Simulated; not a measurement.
Here is a calculation.

Contents of input.yaml:

```yaml
crystal:
  lattice:
    - [3.969049, 0.0, 0.0]
    - [0.0, 3.969049, 0.0]
    - [0.0, 0.0, 3.969049]
  atoms:
    - { symbol: Pb, position_ang: [-0.036296953, -0.000639017, 0.000928757] }
    - { symbol: Ti, position_ang: [1.974177189, 2.028739706, 1.990251838] }
    - { symbol: O, position_ang: [-0.022643425, 2.033458905, 1.985719184] }
    - { symbol: O, position_ang: [2.006354269, 1.965119819, 0.007795212] }
    - { symbol: O, position_ang: [1.990628897, 0.005874193, 1.999035343] }
hamiltonian:
  xc: pbe
  pseudopotentials: { kind: paw_fr }
  dispersion: d3bjatm
magnetization:
  noncollinear: true
  spin_orbit: true
kpoints:
  mp_grid: { grid: [5, 5, 5] }
scf:
  occupations: { method: methfessel_paxton, width: 0.15 }
  lower_state_search: standard
output:
  forces: true
  stress: true
  write_density: true
  write_potential: true
  elf: true
  volumetric_format: npy
relax:
  f_tol: 0.01
  max_steps: 40
```

Potentials or basis: built-in PAW.

Launch:

```sh
$ dft run input.yaml --threads 2 --pin off --max-ram 5120MiB --backend cpu --events-out ev --progress --plain --runs-dir out
```

Task: Estimate the band gap on the k mesh.

Result: 2.52 eV, indirect (least direct gap 2.60 eV).

Task: Predict the energy gained by relaxing.

Result: 19.6 meV/atom.

Forces in eV/Å, atoms in the order of the input:
```
Pb  -0.003  0.002 -0.001
Ti   0.004 -0.004  0.002
O    0.005  0.000 -0.002
O   -0.002  0.000  0.002
O   -0.003  0.001 -0.001
```

Caveat: odd divisions of the mesh miss points on the zone boundary, where band edges often lie, so the gap on the mesh can be too wide. A k mesh can miss the band edges.

The run behind this (5 atoms in its input) took 7.5 min (wall time) on 2 threads of Arm Neoverse V1, with a peak memory of 0.82 GiB. The host was shared with other jobs. The program was a development build.
